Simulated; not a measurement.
# Density of states of Ag$_{3}$SI

```xyz
5
Lattice="4.8900 0.0000 0.0000 0.0000 4.8900 0.0000 0.0000 0.0000 4.8900" Properties=species:S:1:pos:R:3 pbc="T T T"
Ag    2.4450    2.4450    0.0000
Ag    0.0000    2.4450    2.4450
Ag    2.4450    0.0000    2.4450
S     2.4450    2.4450    2.4450
I     0.0000    0.0000    0.0000
```

Conventional cell: a = 4.890 Å, b = 4.890 Å, c = 4.890 Å, α = 90.00°, β = 90.00°, γ = 90.00°. Around Ag (atom 1) lie 2 S at 2.44 Å. S (atom 4) has 6 Ag at 2.44 Å as nearest neighbours. Around I (atom 5) lie 12 Ag at 3.46 Å.

The cell is COD entry 1510010, as deposited and not checked against the literature; nothing was relaxed.

Spin–orbit coupling is left out, though it moves levels of the heavy atoms by tenths of an eV or more.

Computed with DFT, PBE, all-electron LAPW, scalar-relativistic.

Sampling and basis: a Γ-centred 5×5×5 k mesh, Fermi–Dirac smearing of 0.03 eV, basis error target 1 meV/atom, no spin polarisation.

Q: Where is the centre of the filled Ag 4d states between -14 eV and the top of the filled states?

A: -3.48 eV from the valence-band top.

Q: Tabulate the density of states.

A: States per eV and cell, averaged over 0.4 eV, from -12.2 to 6.8 eV, with energies (bin centres) from the valence-band top; empty bins are left out. The partial columns, the largest 5 alone, are projections on Löwdin-orthogonalised atomic shells (those that the program's projection atoms carry: the occupied ones and, for some elements, an empty d or f shell; other empty shells have no column), summed over atoms of an element. Weights on diffuse s and p shells depend on that basis and aren't pure angular character.
| E (eV) | total | Ag 4d | I 5p | S 3p | Ag 5s | I 5s |
| --- | --- | --- | --- | --- | --- | --- |
| -12.1 | 5.00 | 0.06 | 0.00 | 0.01 | 0.17 | 4.71 |
| -6.5 | 0.76 | 0.34 | 0.01 | 0.34 | 0.07 | 0.00 |
| -6.1 | 4.61 | 1.93 | 0.06 | 2.12 | 0.45 | 0.01 |
| -5.7 | 2.63 | 1.15 | 0.03 | 1.23 | 0.18 | 0.00 |
| -5.3 | 3.54 | 1.62 | 0.05 | 1.66 | 0.15 | 0.00 |
| -4.9 | 2.64 | 1.39 | 0.02 | 1.15 | 0.04 | 0.00 |
| -4.5 | 1.26 | 0.75 | 0.13 | 0.29 | 0.07 | 0.00 |
| -4.1 | 13.49 | 9.80 | 2.62 | 0.31 | 0.66 | 0.01 |
| -3.7 | 13.54 | 12.32 | 0.86 | 0.09 | 0.18 | 0.01 |
| -3.3 | 24.55 | 23.64 | 0.46 | 0.16 | 0.11 | 0.03 |
| -2.9 | 8.63 | 8.24 | 0.15 | 0.09 | 0.11 | 0.02 |
| -2.5 | 9.83 | 6.03 | 1.78 | 0.86 | 0.90 | 0.09 |
| -2.1 | 2.20 | 1.10 | 0.46 | 0.55 | 0.05 | 0.00 |
| -1.7 | 2.67 | 1.05 | 0.89 | 0.58 | 0.06 | 0.00 |
| -1.3 | 4.64 | 1.36 | 2.21 | 0.77 | 0.18 | 0.00 |
| -0.9 | 4.38 | 1.30 | 1.97 | 0.79 | 0.23 | 0.00 |
| -0.5 | 4.50 | 1.42 | 1.63 | 1.01 | 0.33 | 0.00 |
| -0.1 | 1.15 | 0.35 | 0.46 | 0.26 | 0.07 | 0.00 |
| 1.1 | 0.01 | 0.00 | 0.00 | 0.00 | 0.01 | 0.00 |
| 1.5 | 0.26 | 0.01 | 0.02 | 0.01 | 0.18 | 0.00 |
| 1.9 | 0.85 | 0.03 | 0.07 | 0.04 | 0.55 | 0.01 |
| 2.3 | 2.45 | 0.07 | 0.20 | 0.13 | 1.64 | 0.02 |
| 2.7 | 2.29 | 0.07 | 0.13 | 0.17 | 1.24 | 0.01 |
| 3.1 | 3.69 | 0.08 | 0.16 | 0.31 | 1.82 | 0.01 |
| 3.5 | 1.21 | 0.03 | 0.04 | 0.11 | 0.50 | 0.00 |
| 3.9 | 1.86 | 0.05 | 0.06 | 0.19 | 0.55 | 0.00 |
| 4.3 | 1.36 | 0.03 | 0.02 | 0.13 | 0.29 | 0.00 |
| 4.7 | 4.33 | 0.08 | 0.06 | 0.28 | 0.55 | 0.00 |
| 5.1 | 2.61 | 0.05 | 0.06 | 0.22 | 0.49 | 0.01 |
| 5.5 | 6.01 | 0.09 | 0.21 | 0.50 | 1.30 | 0.01 |
| 5.9 | 2.48 | 0.02 | 0.05 | 0.10 | 0.26 | 0.00 |
| 6.3 | 1.15 | 0.01 | 0.01 | 0.01 | 0.02 | 0.00 |
| 6.7 | 1.61 | 0.01 | 0.01 | 0.01 | 0.03 | 0.00 |

Cost: the run behind this (5 atoms in its input) took 26 s of wall time on 2 threads (processor not recorded). The program was a development build.
